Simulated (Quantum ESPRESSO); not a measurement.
# ThSi2 (P6/mmm) in Quantum ESPRESSO: a series of runs

The runs below take ThSi2 through single point, equation of state, with AM05.

All numbers are computed with Quantum ESPRESSO 7.5; they aren't measurements. Logs are shortened: lines on timing, memory, paths and dates and some standing lists are left out, and cuts for length are marked.

## 1. The structure

The structure is hexagonal, space group P6/mmm (No. 191). Conventional cell: a = 3.985 Å, b = 3.985 Å, c = 4.220 Å, α = 90.00°, β = 90.00°, γ = 120.00°. Th (site symmetry 6/mmm) has 12 Si at 3.12 Å as nearest neighbours. Around Si (site symmetry -6m2) lie 3 Si at 2.30 Å.

## 2. Single point, AM05, spin-orbit coupling, no magnetisation, 18.57 Å³/atom

Input file pw.in:

```
&CONTROL
  calculation = 'scf'
  prefix = 'pwscf'
  outdir = './tmp'
  pseudo_dir = './pseudo'
  tprnfor = .true.
  tstress = .true.
  disk_io = 'nowf'
/
&SYSTEM
  ibrav = 0
  nat = 3
  ntyp = 2
  ecutwfc = 71
  nbnd = 44
  input_dft = 'XC-000I-000I-120L-135L-000I-000I'
  occupations = 'smearing'
  smearing = 'fd'
  degauss = 0.00367493
  noncolin = .true.
  lspinorb = .true.
/
&ELECTRONS
  conv_thr = 6d-10
  electron_maxstep = 120
  mixing_beta = 0.5
/
ATOMIC_SPECIES
Th   232.0377 Th.upf
Si    28.0850 Si.upf
CELL_PARAMETERS angstrom
   3.9311420465    0.0000000000    0.0000000000
  -1.9655710232    3.4044688782    0.0000000000
   0.0000000000    0.0000000000    4.1629659815
ATOMIC_POSITIONS crystal
Th     0.0000000000    0.0000000000    0.0000000000
Si     0.6666666667    0.3333333333    0.5000000000
Si     0.3333333333    0.6666666667    0.5000000000
K_POINTS automatic
6 6 4 0 0 0
```

Potentials or basis: unnamed-code NC FR PBE actinides with PseudoDojo.

Launch:

```bash
> OMP_NUM_THREADS=1 mpirun -n 2 pw.x -nk 2 -in pw.in > pw.out
```

pw.out:

```text
[... set-up lines left out ...]
     Self-consistent Calculation

     iteration #  1     ecut=    71.00 Ry     beta= 0.50
     Davidson diagonalization with overlap
     ethr =  1.00E-02,  avg # of iterations =  3.4

     Threshold (ethr) on eigenvalues was too large:
     Diagonalizing with lowered threshold

     Davidson diagonalization with overlap
     ethr =  1.53E-04,  avg # of iterations =  5.4

     total energy              =    -364.11390929 Ry
     estimated scf accuracy    <       0.07296846 Ry

     iteration #  2     ecut=    71.00 Ry     beta= 0.50
     Davidson diagonalization with overlap
     ethr =  2.43E-04,  avg # of iterations =  4.3

     total energy              =    -364.13106376 Ry
     estimated scf accuracy    <       0.01850479 Ry

     iteration #  3     ecut=    71.00 Ry     beta= 0.50
     Davidson diagonalization with overlap
     ethr =  6.17E-05,  avg # of iterations =  3.4

     total energy              =    -364.13393616 Ry
     estimated scf accuracy    <       0.00137218 Ry

     iteration #  4     ecut=    71.00 Ry     beta= 0.50
     Davidson diagonalization with overlap
     ethr =  4.57E-06,  avg # of iterations =  7.0

     total energy              =    -364.13412247 Ry
     estimated scf accuracy    <       0.00022666 Ry

     iteration #  5     ecut=    71.00 Ry     beta= 0.50
     Davidson diagonalization with overlap
     c_bands:  2 eigenvalues not converged
     c_bands:  2 eigenvalues not converged
     ethr =  7.56E-07,  avg # of iterations =  5.4

     total energy              =    -364.13414598 Ry
     estimated scf accuracy    <       0.00001671 Ry

     iteration #  6     ecut=    71.00 Ry     beta= 0.50
     Davidson diagonalization with overlap
     ethr =  5.57E-08,  avg # of iterations =  6.4

     total energy              =    -364.13415525 Ry
     estimated scf accuracy    <       0.00001873 Ry

     iteration #  7     ecut=    71.00 Ry     beta= 0.50
     Davidson diagonalization with overlap
     ethr =  5.57E-08,  avg # of iterations =  3.6

     total energy              =    -364.13415821 Ry
     estimated scf accuracy    <       0.00000031 Ry

     iteration #  8     ecut=    71.00 Ry     beta= 0.50
     Davidson diagonalization with overlap
     ethr =  1.05E-09,  avg # of iterations =  6.7

     total energy              =    -364.13415851 Ry
     estimated scf accuracy    <       0.00000004 Ry

     iteration #  9     ecut=    71.00 Ry     beta= 0.50
     Davidson diagonalization with overlap
     ethr =  1.48E-10,  avg # of iterations =  3.6

     total energy              =    -364.13415852 Ry
     estimated scf accuracy    <          1.1E-09 Ry

     iteration # 10     ecut=    71.00 Ry     beta= 0.50
     Davidson diagonalization with overlap
     ethr =  3.72E-12,  avg # of iterations =  6.2

     End of self-consistent calculation

          k = 0.0000 0.0000 0.0000 (  3825 PWs)   bands (ev):

   -70.3407 -70.3407 -70.3331 -70.3331 -63.5367 -63.5367 -63.5333 -63.5333
   -63.5272 -63.5272 -22.4394 -22.4394  -6.1387  -6.1387   1.1367   1.1367
     1.5689   1.5689   4.0310   4.0310  12.8526  12.8526  12.9043  12.9043
    13.9075  13.9075  14.1667  14.1667  15.1159  15.1159  16.7078  16.7078
    16.9999  16.9999  18.3359  18.3359  18.5639  18.5639  19.3393  19.3393
    19.5222  19.5222  20.0621  20.0623

          k = 0.0000 0.0000 0.2361 (  3795 PWs)   bands (ev):

   -70.3407 -70.3407 -70.3331 -70.3331 -63.5366 -63.5366 -63.5333 -63.5333
   -63.5272 -63.5272 -22.4312 -22.4312  -6.1881  -6.1881   0.5601   0.5601
     1.6137   1.6137   5.2291   5.2291  11.8122  11.8122  13.1229  13.1229
    13.1532  13.1532  15.5733  15.5733  15.6616  15.6616  15.9068  15.9068
    15.9667  15.9667  17.3806  17.3806  17.6526  17.6526  18.8544  18.8544
    19.4571  19.4571  19.6142  19.6142

          k = 0.0000 0.0000-0.4722 (  3718 PWs)   bands (ev):

   -70.3406 -70.3406 -70.3331 -70.3331 -63.5366 -63.5366 -63.5333 -63.5333
   -63.5272 -63.5272 -22.4229 -22.4229  -6.2388  -6.2388   0.1778   0.1778
     1.6595   1.6595   6.5410   6.5410  10.2406  10.2406  13.4763  13.4763
    13.4878  13.4878  15.0738  15.0738  15.1740  15.1740  16.4987  16.4987
    16.8139  16.8139  16.8324  16.8324  16.9596  16.9596  17.9112  17.9112
    19.0093  19.0093  19.6336  19.6358

          k = 0.0000 0.1925 0.0000 (  3799 PWs)   bands (ev):

   -70.3407 -70.3407 -70.3331 -70.3331 -63.5366 -63.5366 -63.5333 -63.5333
   -63.5272 -63.5272 -22.4256 -22.4256  -6.1833  -6.1833   1.0069   1.0069
     1.3166   1.3166   4.6270   4.6270  11.2999  11.2999  12.8594  12.8594
    13.7747  13.7747  14.3357  14.3357  15.7779  15.7779  17.0673  17.0673
    17.2648  17.2648  17.5576  17.5576  18.2330  18.2330  19.4455  19.4455
    19.6676  19.6676  19.9156  19.9168
[... 21 lines left out ...]
   -70.3407 -70.3407 -70.3331 -70.3331 -63.5366 -63.5366 -63.5333 -63.5333
   -63.5271 -63.5271 -22.3979 -22.3979  -6.2748  -6.2748   0.5530   0.5530
     1.2362   1.2362   5.8990   5.8990   9.2997   9.2997  12.7469  12.7469
    13.1242  13.1242  13.7490  13.7490  16.3928  16.3928  16.7603  16.7603
    17.8582  17.8582  17.9630  17.9630  18.7756  18.7756  19.5187  19.5188
    19.6106  19.6109  19.8657  19.8659

          k = 0.0000 0.3849 0.2361 (  3800 PWs)   bands (ev):

   -70.3406 -70.3406 -70.3331 -70.3331 -63.5366 -63.5366 -63.5333 -63.5333
   -63.5271 -63.5271 -22.3904 -22.3904  -6.3022  -6.3022   0.4963   0.4963
     1.0902   1.0902   6.1543   6.1543   9.2612   9.2612  12.2411  12.2411
    13.1047  13.1047  13.9817  13.9817  15.6501  15.6501  17.6036  17.6036
    17.7115  17.7115  18.7914  18.7914  19.2229  19.2229  19.4505  19.4505
    19.6193  19.6193  20.1316  20.1317

          k = 0.0000 0.3849-0.4722 (  3788 PWs)   bands (ev):

   -70.3406 -70.3406 -70.3331 -70.3331 -63.5366 -63.5366 -63.5333 -63.5333
   -63.5271 -63.5271 -22.3829 -22.3829  -6.3310  -6.3310   0.3568   0.3568
     1.0928   1.0928   6.1381   6.1381   9.7681   9.7681  11.8080  11.8080
    12.2393  12.2393  14.3615  14.3615  16.0096  16.0096  18.1352  18.1352
    18.3601  18.3602  18.8190  18.8190  19.2117  19.2117  19.5536  19.5537
    19.6039  19.6039  20.1946  20.1947

          k = 0.0000-0.5774 0.0000 (  3804 PWs)   bands (ev):

   -70.3406 -70.3406 -70.3331 -70.3331 -63.5366 -63.5366 -63.5333 -63.5333
   -63.5271 -63.5271 -22.3840 -22.3840  -6.3216  -6.3216   0.3478   0.3478
     1.2341   1.2341   7.4593   7.4593   7.5184   7.5184  12.7071  12.7071
    12.7861  12.7861  13.2434  13.2434  15.9822  15.9822  17.6986  17.6986
    18.0073  18.0073  18.6079  18.6079  18.8177  18.8178  19.5757  19.5757
    19.6836  19.6837  19.9013  19.9013

          k = 0.0000-0.5774 0.2361 (  3816 PWs)   bands (ev):

   -70.3406 -70.3406 -70.3331 -70.3331 -63.5366 -63.5366 -63.5333 -63.5333
   -63.5271 -63.5271 -22.3767 -22.3767  -6.3424  -6.3424   0.3890   0.3890
     1.0675   1.0675   6.6678   6.6678   8.2037   8.2037  12.0324  12.0324
    13.5313  13.5313  14.0133  14.0133  14.7900  14.7900  18.2872  18.2872
    18.3866  18.3866  19.0060  19.0060  19.3668  19.3668  19.6181  19.6181
    19.8363  19.8363  20.1684  20.1684

          k = 0.0000-0.5774-0.4722 (  3792 PWs)   bands (ev):

   -70.3406 -70.3406 -70.3331 -70.3331 -63.5366 -63.5366 -63.5333 -63.5333
   -63.5271 -63.5271 -22.3695 -22.3695  -6.3644  -6.3644   0.3685   0.3685
     1.0180   1.0180   5.9992   5.9992   9.0717   9.0717  11.5196  11.5196
    12.4972  12.4972  14.7769  14.7769  16.2973  16.2973  18.6231  18.6231
    18.8478  18.8478  19.1502  19.1502  19.4556  19.4556  19.6264  19.6264
    19.8970  19.8970  19.9986  19.9986

          k = 0.1667 0.2887 0.0000 (  3810 PWs)   bands (ev):

   -70.3407 -70.3407 -70.3331 -70.3331 -63.5366 -63.5366 -63.5333 -63.5333
   -63.5271 -63.5271 -22.4049 -22.4049  -6.2510  -6.2510   0.7029   0.7029
     1.1864   1.1864   5.5351   5.5351  10.0464  10.0464  12.0922  12.0922
    13.3383  13.3383  14.8082  14.8082  16.0036  16.0036  16.1465  16.1465
    17.2908  17.2908  18.6181  18.6181  18.8317  18.8317  19.4459  19.4459
    19.7337  19.7338  19.8428  19.8428

          k = 0.1667 0.2887 0.2361 (  3795 PWs)   bands (ev):

   -70.3406 -70.3406 -70.3331 -70.3331 -63.5366 -63.5366 -63.5333 -63.5333
   -63.5271 -63.5271 -22.3972 -22.3972  -6.2820  -6.2820   0.5601   0.5601
     1.0903   1.0903   5.9799   5.9799   9.9936   9.9936  11.5026  11.5026
    13.3776  13.3776  14.5699  14.5699  15.6679  15.6679  17.1030  17.1030
    18.0914  18.0914  18.2059  18.2059  18.9150  18.9150  19.3165  19.3165
    19.5509  19.5510  20.0775  20.0780

          k = 0.1667 0.2887-0.4722 (  3810 PWs)   bands (ev):

   -70.3406 -70.3406 -70.3331 -70.3331 -63.5366 -63.5366 -63.5333 -63.5333
   -63.5271 -63.5271 -22.3896 -22.3896  -6.3143  -6.3143   0.3480   0.3480
     1.1360   1.1360   6.2475   6.2475   9.9004   9.9004  11.9641  11.9641
    12.3834  12.3834  14.2735  14.2735  16.3931  16.3931  17.0678  17.0678
    17.8406  17.8406  18.8208  18.8208  19.2969  19.2969  19.3648  19.3649
    19.4941  19.4941  20.1510  20.1510
[... 30 lines left out ...]
   -70.3406 -70.3406 -70.3331 -70.3331 -63.5366 -63.5366 -63.5333 -63.5333
   -63.5271 -63.5271 -22.3770 -22.3770  -6.3398  -6.3398   0.4107   0.4107
     0.9745   0.9745   7.8382   7.8382   8.4075   8.4075   9.9386   9.9386
    13.6367  13.6367  13.6981  13.6981  16.4543  16.4543  16.4802  16.4802
    17.2166  17.2166  19.3497  19.3497  19.5205  19.5205  19.5312  19.5312
    19.8354  19.8354  20.3334  20.3334

          k = 0.3333 0.5774 0.2361 (  3798 PWs)   bands (ev):

   -70.3406 -70.3406 -70.3331 -70.3331 -63.5366 -63.5366 -63.5333 -63.5333
   -63.5271 -63.5271 -22.3699 -22.3699  -6.3583  -6.3583   0.5513   0.5513
     0.7650   0.7650   7.3766   7.3766   7.6454   7.6454  10.9804  10.9804
    13.7367  13.7367  14.1640  14.1640  17.5282  17.5282  17.5875  17.5875
    17.7033  17.7033  18.6563  18.6563  19.0846  19.0846  19.1792  19.1792
    19.8106  19.8106  20.4213  20.4215

          k = 0.3333 0.5774-0.4722 (  3798 PWs)   bands (ev):

   -70.3406 -70.3406 -70.3331 -70.3331 -63.5366 -63.5366 -63.5333 -63.5333
   -63.5271 -63.5271 -22.3627 -22.3627  -6.3779  -6.3779   0.5833   0.5833
     0.7064   0.7064   6.9917   6.9917   7.0010   7.0010  12.1125  12.1125
    14.0377  14.0377  14.5660  14.5660  17.3805  17.3805  18.1437  18.1437
    18.3072  18.3072  18.6373  18.6373  19.1646  19.1646  19.1659  19.1659
    19.7503  19.7503  20.2018  20.2018

     the Fermi energy is    16.4329 ev

!    total energy              =    -364.13415852 Ry
     estimated scf accuracy    <          7.5E-11 Ry
     smearing contrib. (-TS)   =      -0.00113331 Ry
     internal energy E=F+TS    =    -364.13302521 Ry

     The total energy is F=E-TS. E is the sum of the following terms:
     one-electron contribution =    -164.82353311 Ry
     hartree contribution      =      83.49943020 Ry
     xc contribution           =     -42.24564073 Ry
     ewald contribution        =    -240.56328158 Ry

     convergence has been achieved in  10 iterations

     Forces acting on atoms (cartesian axes, Ry/au):

     atom    1 type  1   force =     0.00000000    0.00000000   -0.00000000
     atom    2 type  2   force =     0.00000000   -0.00000000   -0.00000000
     atom    3 type  2   force =    -0.00000000   -0.00000000   -0.00000000

     Total force =     0.000000     Total SCF correction =     0.000000

     Computing stress (Cartesian axis) and pressure

          total   stress  (Ry/bohr**3)                   (kbar)     P=       87.22
   0.00076165  -0.00000000   0.00000000          112.04       -0.00        0.00
  -0.00000000   0.00076165   0.00000000           -0.00      112.04        0.00
   0.00000000  -0.00000000   0.00025534            0.00       -0.00       37.56

=------------------------------------------------------------------------------=
   JOB DONE.
=------------------------------------------------------------------------------=
```

Wall time 96 s (2 MPI ranks of Arm Neoverse V1, shared host); peak memory 0.4 GiB.

What came out:

| Item | Value |
| --- | --- |
| Free energy | -4954.2976 eV |
| Pressure | 8.7 GPa |
| Band gap on the k mesh | none (metal or under the smearing width) |

Caveat: the k mesh is coarse (spacing up to 0.38 Å⁻¹), so the values aren't converged; the potentials were made for another functional, which shifts forces and pressure.

## 3. Single point, AM05, spin-orbit coupling, no magnetisation, 18.96 Å³/atom

pw.in, as its differences from that of step 2:

```diff
@@ -31,5 +31,5 @@
 CELL_PARAMETERS angstrom
-   3.9311420465    0.0000000000    0.0000000000
-  -1.9655710232    3.4044688782    0.0000000000
-   0.0000000000    0.0000000000    4.1629659815
+   3.9582542277    0.0000000000    0.0000000000
+  -1.9791271138    3.4279487158    0.0000000000
+   0.0000000000    0.0000000000    4.1916769990
 ATOMIC_POSITIONS crystal
```

Potentials or basis: unnamed-code NC FR PBE actinides with PseudoDojo.

Launch:

```bash
> OMP_NUM_THREADS=1 mpirun -n 2 pw.x -nk 2 -in pw.in > pw.out
```

It took 2 min on 2 MPI ranks of Arm Neoverse V1, shared host; peak memory 0.42 GiB.

It converged, with:

```
Free energy            : -4954.3492 eV
Pressure               : 5.6 GPa
Band gap on the k mesh : none (metal or under the smearing width)
```

Caveat: the k mesh is coarse (spacing up to 0.37 Å⁻¹), so the values aren't converged; the potentials were made for another functional, which shifts forces and pressure.

## 4. Single point, AM05, spin-orbit coupling, no magnetisation, 19.35 Å³/atom

pw.in, as its differences from that of step 3:

```diff
@@ -31,5 +31,5 @@
 CELL_PARAMETERS angstrom
-   3.9582542277    0.0000000000    0.0000000000
-  -1.9791271138    3.4279487158    0.0000000000
-   0.0000000000    0.0000000000    4.1916769990
+   3.9850000000    0.0000000000    0.0000000000
+  -1.9925000000    3.4511112341    0.0000000000
+   0.0000000000    0.0000000000    4.2200000000
 ATOMIC_POSITIONS crystal
```

Launch:

```bash
> OMP_NUM_THREADS=1 mpirun -n 2 pw.x -nk 2 -in pw.in > pw.out
```

It took 2.1 min on 2 MPI ranks of Arm Neoverse V1, shared host; peak memory 0.42 GiB.

It converged, with:

```yaml
Free_energy: -4954.3789 eV
Pressure: 2.7 GPa
Band_gap_on_the_k_mesh: none (metal or under the smearing width)
```

Caveat: the k mesh is coarse (spacing up to 0.37 Å⁻¹), so the values aren't converged; the potentials were made for another functional, which shifts forces and pressure.

## 5. Single point, AM05, spin-orbit coupling, no magnetisation, 19.73 Å³/atom

pw.in, as its differences from that of step 4:

```diff
@@ -31,5 +31,5 @@
 CELL_PARAMETERS angstrom
-   3.9850000000    0.0000000000    0.0000000000
-  -1.9925000000    3.4511112341    0.0000000000
-   0.0000000000    0.0000000000    4.2200000000
+   4.0113914976    0.0000000000    0.0000000000
+  -2.0056957488    3.4739669415    0.0000000000
+   0.0000000000    0.0000000000    4.2479478343
 ATOMIC_POSITIONS crystal
```

Launch:

```bash
> OMP_NUM_THREADS=1 mpirun -n 2 pw.x -nk 2 -in pw.in > pw.out
```

Wall time 2.1 min (2 MPI ranks of Arm Neoverse V1, shared host); peak memory 0.42 GiB.

The run converged. Its results:

```yaml
Free_energy: -4954.3891 eV
Pressure: 0.2 GPa
Band_gap_on_the_k_mesh: none (metal or under the smearing width)
```

Caveat: the k mesh is coarse (spacing up to 0.37 Å⁻¹), so the values aren't converged; the potentials were made for another functional, which shifts forces and pressure.

## 6. Single point, AM05, spin-orbit coupling, no magnetisation, 20.12 Å³/atom

pw.in, as its differences from that of step 5:

```diff
@@ -31,5 +31,5 @@
 CELL_PARAMETERS angstrom
-   4.0113914976    0.0000000000    0.0000000000
-  -2.0056957488    3.4739669415    0.0000000000
-   0.0000000000    0.0000000000    4.2479478343
+   4.0374402242    0.0000000000    0.0000000000
+  -2.0187201121    3.4965258005    0.0000000000
+   0.0000000000    0.0000000000    4.2755326841
 ATOMIC_POSITIONS crystal
```

Potentials or basis: unnamed-code NC FR PBE actinides with PseudoDojo.

Launch:

```bash
> OMP_NUM_THREADS=1 mpirun -n 2 pw.x -nk 2 -in pw.in > pw.out
```

It took 2 min on 2 MPI ranks of Arm Neoverse V1, shared host; peak memory 0.42 GiB.

Results (log left out):

```yaml
Free_energy: -4954.3825 eV
Pressure: -2.0 GPa
Band_gap_on_the_k_mesh: none (metal or under the smearing width)
```

Caveat: the k mesh is coarse (spacing up to 0.37 Å⁻¹), so the values aren't converged; the potentials were made for another functional, which shifts forces and pressure.

## 7. Single point, AM05, spin-orbit coupling, no magnetisation, 20.51 Å³/atom

pw.in, as its differences from that of step 6:

```diff
@@ -31,5 +31,5 @@
 CELL_PARAMETERS angstrom
-   4.0374402242    0.0000000000    0.0000000000
-  -2.0187201121    3.4965258005    0.0000000000
-   0.0000000000    0.0000000000    4.2755326841
+   4.0631570974    0.0000000000    0.0000000000
+  -2.0315785487    3.5187972659    0.0000000000
+   0.0000000000    0.0000000000    4.3027661106
 ATOMIC_POSITIONS crystal
```

Launch:

```bash
> OMP_NUM_THREADS=1 mpirun -n 2 pw.x -nk 2 -in pw.in > pw.out
```

Wall time 2 min (2 MPI ranks of Arm Neoverse V1, shared host); peak memory 0.44 GiB.

Results (log left out):

* Free energy: -4954.3606 eV
* Pressure: -4.0 GPa
* Band gap on the k mesh: none (metal or under the smearing width)

Caveat: the k mesh is coarse (spacing up to 0.37 Å⁻¹), so the values aren't converged; the potentials were made for another functional, which shifts forces and pressure.

## 8. Equation of state, AM05, spin-orbit coupling, no magnetisation

No new run: the results of the series are fitted here.

Results:

| Property | Result |
| --- | --- |
| Equilibrium volume | 19.76 Å³/atom |
| Bulk modulus at fixed shape and positions | 119 GPa |
| Pressure derivative of the bulk modulus | 5.4 |

Energy against volume, from the lowest point:
| volume (Å³/atom) | energy (meV/atom) |
| --- | --- |
| 18.572 | 30.50 |
| 18.959 | 13.31 |
| 19.345 | 3.39 |
| 19.732 | 0.00 |
| 20.119 | 2.22 |
| 20.506 | 9.51 |

Caveat: the k mesh is coarse (spacing up to 0.37 Å⁻¹), so the values aren't converged; the potentials were made for another functional, which shifts forces and pressure; the cell was scaled at fixed shape and fractional positions, which overstates the stiffness of a crystal with free parameters, most of all of layers and chains.
